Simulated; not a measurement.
This input for FePt₃ was spoiled on purpose:

```yaml
crystal:
  lattice:
    - [3.9095836493, 0.0, 0.0]
    - [0.0, 3.9095836493, 0.0]
    - [0.0, 0.0, 3.9095836493]
  atoms:
    - { symbol: Fe, position: [0.0, 0.0, 0.0], spin: 2.5, spin_axis: [0.0, 0.0, 1.0] }
    - { symbol: Pt, position: [0.0, 0.5, 0.5] }
    - { symbol: Pt, position: [0.5, 0.0, 0.5] }
    - { symbol: Pt, position: [0.5, 0.5, 0.0] }
basis:
  ecutwfc: 420
  ecutrho_ratio: 4
kpoints:
  mp_grid: { grid: [10, 10, 10], kspacing: 0.3 }
hamiltonian:
  xc: pbe
scf:
  occupations: { method: gaussian, width: 0.05 }
  max_iter: 100
output:
  forces: true
  stress: true
magnetization:
  noncollinear: true
  spin_orbit: true
```

Launched as:
```sh
dft run input.yaml --threads 4 --pin off --max-ram 7168MiB --backend cpu --events-out ev --progress --plain --runs-dir out
```

Question: What is wrong with it?

Answer: Both a mesh and a spacing. Against the sound input: kpoints.mp_grid.kspacing: 0.3 (the cap on iterations is only a precaution).

What the program printed:

```
Error: invalid value for `kpoints.mp_grid.kspacing`: mutually exclusive with `grid` — set one or the other
```

The input was refused before any iteration. It ran for 0.1 s on 4 threads of Arm Neoverse V1, on a shared host, peak memory 0.099 GiB. The run before the change (PBE with spin–orbit coupling, 420 eV, 10×10×10 mesh) gave:

| run | P (GPa) | gap on the mesh (eV) | cell moment (μB) | largest force component (eV/Å) |
| --- | --- | --- | --- | --- |
| sound | 0.0 | metal | 4.30 | 0.000 |

The two runs also differ in their start: the sound one had the moments 3.41, 0.00, 0.00, 0.00 μB typed, and went on from the state of an earlier run.

The chain of runs began from a cell as deposited in COD, expanded in volume.

Of that run: Only parallel moments were tried, so the real magnetic order may be another.
